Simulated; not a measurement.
## Property card for SrSnP

The calculation used an electronic-structure code, DFT PBE, scalar-relativistic, plane waves, PAW.

Cutoff 420 eV; k points 8×8×4 on the computed 6-atom cell (Γ-centred); Gaussian smearing, width 0.10 eV; no spin polarisation.

The structure is relaxed at this level of theory with its symmetry kept. Whether it is the stable form of this composition wasn't checked.

Symmetry: P4/nmm, No. 129, tetragonal system. The conventional cell has a = 4.391 Å, b = 4.391 Å, c = 9.042 Å, α = 90.00°, β = 90.00°, γ = 90.00°. Around Sr (site symmetry 4mm) lie 5 P at 3.06 to 3.11 Å and 1 Sn at 3.49 Å. Around Sn (site symmetry 4mm) lie 1 P at 2.48 Å. P (site symmetry 4mm) has 1 Sn at 2.48 Å as nearest neighbours.

```
Volume per atom                                                   : 29.05 Å³
Formation energy from the elements' standard states (uncorrected) : -0.763 eV/atom
Kohn–Sham band gap                                                : none (metal)
Density of states at the Fermi level                              : 1.86 states/eV per cell
Löwdin character within 0.5 eV of the Fermi level                 : Sn 5p 47 %, P 3p 39 %, unprojected 7 %
Bulk modulus                                                      : 41 GPa
Its pressure derivative                                           : 4.2
Bader charges (e)                                                 : Sr (2 in the cell) 1.40, Sn (2 in the cell) 0.06, P (2 in the cell) -1.47
```

Cost: 9 runs of about 13 core-minutes in all, on Arm Neoverse V2 (shared hosts).